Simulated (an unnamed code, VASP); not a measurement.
TlBr in VASP and in the unnamed code

The input INCAR:

```
  PREC = Accurate
  ENCUT = 520
  EDIFF = 1E-7
  ISMEAR = 0
  SIGMA = 0.1
  LREAL = F
  LASPH = T
  NELM = 60
  ALGO = Fast
  ISIF = 2
  LWAVE = F
  LCHARG = F
  GGA = PS
  NBANDS = 17
```

Contents of KPOINTS:

```
Automatic mesh
0
Gamma
  6 6 6
```

POSCAR

```
TlBr
1.0
    0.0000000000      3.3420417635      3.3420417635
    3.3420417635      0.0000000000      3.3420417635
    3.3420417635      3.3420417635      0.0000000000
Tl Br
1 1
Direct
    0.0000000000      0.0000000000      0.0000000000
    0.5000000000      0.5000000000      0.5000000000
```

Input for the unnamed code:

```yaml
crystal:
  lattice:
    - [0.0, 3.3420417635, 3.3420417635]
    - [3.3420417635, 0.0, 3.3420417635]
    - [3.3420417635, 3.3420417635, 0.0]
  atoms:
    - { symbol: Tl, position: [0.0, 0.0, 0.0] }
    - { symbol: Br, position: [0.5, 0.5, 0.5] }
basis:
  ecutwfc: 420
kpoints:
  mp_grid: { grid: [6, 6, 6] }
hamiltonian:
  xc: pbesol
scf:
  occupations: { method: gaussian, width: 0.1 }
output:
  forces: true
  stress: true
  eigenvalues: true
```

The cell comes from a database or a generator and needn't be the stable form of this composition.

Alike in both runs: task single point; functional PBEsol; k mesh 6 × 6 × 6; occupations gaussian, width 0.1 eV; no spin polarisation.

|  | VASP | unnamed code |
| --- | --- | --- |
| version | VASP 6.6.1 | unnamed code |
| potentials or method | VASP PAW PBE potentials, release 64 (Tl_d, Br) | scalar-relativistic, plane waves, PAW |
| plane-wave cutoff (eV) | 520 | 420 |
| valence electrons in the cell | 20 | 20 |

```csv
,VASP,unnamed code,unnamed code less VASP
gap on the k mesh at the Fermi level (eV),2.05,2.05,-0.004
least direct gap on the mesh (eV),2.05,2.05,-0.004
pressure (GPa),-1.0,-1.0,+0.03
```

With one functional, cell and mesh, what is left measures potentials, basis and numerics.

Caveats: the PAW data sets were made with another functional, which shifts forces and pressure a little (VASP); spin-orbit coupling is left out, which as a rule narrows the gap of such compounds by several tenths of an eV. PBEsol gaps usually lie below the measured ones, often by a third to a half. A k mesh can miss the band edges.

Cost of the runs:

|  | VASP | unnamed code |
| --- | --- | --- |
| wall time | not given | 1 s |
| run on | 1 core | 4 threads |
| processor | AMD EPYC 9R45 (Zen 5) | Arm Neoverse N1 |
| launch command | `mpirun -np 1 vasp_std > vasp.out` | `dft run input.yaml --threads 4 --pin off --max-ram 5120MiB --backend cpu --events-out ev --progress --plain --runs-dir out` |

Each time is that of a single run on a shared host, so it is rough. A run may also have computed things that aren't shown. The unnamed code was a development build.
